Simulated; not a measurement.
# Ga2O3: Gd on a Ga site

Level of theory: PBEsol, collinear spin, scalar-relativistic; plane waves to 420 eV (PAW set soft_2), k-mesh 2×2×2 shifted by half a step.

The relaxed host crystal (Kohn–Sham gap 2.22 eV):

```
Ga O
1.0
     6.13871   -1.52366    0.00364
     6.13871    1.52366    0.00364
    -1.38044    0.00000    5.64415
Ga O
4 6
Direct
  0.34127 0.34127 0.68542
  0.65873 0.65873 0.31458
  0.90948 0.90948 0.20461
  0.09052 0.09052 0.79539
  0.50377 0.50377 0.74407
  0.49623 0.49623 0.25593
  0.82678 0.82678 0.43723
  0.17322 0.17322 0.56277
  0.16527 0.16527 0.10959
  0.83473 0.83473 0.89041
```

Supercell of 40 atoms, rows of the matrix [[0,-1,-1],[-2,1,0],[-2,2,-1]] times the cell vectors; Gd on a Ga site at (0.341, 0.341, 0.685) in fractions of the cell above. Atoms are relaxed at the host's cell.

Question: How does the lattice relax around the defect, and where do the electrons go?

Answer: Distances from the Gd atom (Å), by shell of the perfect crystal:

| shell | perfect crystal | relaxed, charge 0 |
| --- | --- | --- |
| 3 O | 1.95 | 2.17 (2.16 to 2.18) |
| 3 O | 2.06 (2.02 to 2.08) | 2.33 (2.31 to 2.34) |
| 2 Ga | 3.05 | 3.12 (3.11 to 3.13) |
| 2 Ga | 3.11 | 3.30 (3.29 to 3.31) |

```tsv
charge	moment of the cell (μB)	moment on Gd (μB)	4f electrons on Gd	gap of the cell on the mesh (eV)	carriers
0	7.00	6.72	7.2	3.21	none in the bands
```

On this mesh the host's own supercell has a gap of 3.17 eV.

The moment on Gd matches Gd3+ (4f7) at charge 0.

Formation energy of the neutral defect: -2.86 eV, taking atoms from and to the elements' standard states (no corrections for gases), so it belongs to those chemical potentials alone.

A negative value doesn't mean that the atoms enter by themselves: with the elements as reservoirs, compounds of them would form first.

Relaxed cell at charge 0:

```
Ga2O3 Gd_Ga charge 0
1.0
    -4.7583   -1.5237   -5.6478
    -6.1387    4.5710   -0.0036
     1.3804    6.0946   -5.6442
Gd Ga O
1 15 24
Direct
  0.6278 0.6765 0.6490
  0.9095 0.4128 0.4080
  0.1531 0.1634 0.1643
  0.3953 0.9185 0.9213
  0.6018 0.0843 0.0875
  0.8469 0.8342 0.8399
  0.1037 0.5849 0.5867
  0.3511 0.3297 0.3374
  0.4651 0.7122 0.3193
  0.7184 0.4659 0.0807
  0.9682 0.2166 0.8302
  0.2015 0.9754 0.5821
  0.7918 0.0414 0.4168
  0.0341 0.7831 0.1710
  0.2702 0.5247 0.9312
  0.5285 0.2679 0.6736
  0.4833 0.4655 0.7727
  0.7455 0.2488 0.5058
  0.0095 0.9865 0.2583
  0.2472 0.7403 0.0030
  0.7518 0.2595 0.9944
  0.9916 0.0107 0.7479
  0.2769 0.7483 0.5082
  0.4976 0.5034 0.2394
  0.4081 0.9368 0.1520
  0.6562 0.6920 0.9140
  0.9276 0.4252 0.6441
  0.1591 0.1845 0.3994
  0.8596 0.8237 0.5933
  0.0943 0.5657 0.3476
  0.3401 0.3084 0.1066
  0.5900 0.0587 0.8536
  0.0626 0.5951 0.8228
  0.3220 0.3522 0.5632
  0.5759 0.0919 0.3228
  0.8238 0.8540 0.0681
  0.1776 0.1572 0.9336
  0.4006 0.9493 0.6851
  0.6968 0.6524 0.3884
  0.9351 0.3986 0.1769
```

Caveats: Gd without a U keeps its half-filled shell, but its 4f levels lie too near the Fermi level; open f or d shells may hold a state above the lowest; semilocal functionals make gaps too small, which shifts levels too; small supercell, so energies and levels can be off by tenths of an eV; only one start was made, so other minima are possible.

Cost: 4 of the runs behind this (inputs of 10 to 40 atoms) needed 5.8 s to 2.7 min of wall time each, on 8 threads of Arm Neoverse V2. Of these: PBEsol single point (40 atoms), 5.8 s; PBEsol cell relaxation (10 atoms), 15 s; PBEsol relaxation (40 atoms), 2.7 min. Launch command: `dft run input.yaml --threads 8 --pin off --max-ram 16384MiB --backend cpu --events-out ev --progress --plain --runs-dir out`. This isn't a like-for-like benchmark. The machines were shared, so the times are rough. The program was a development build.
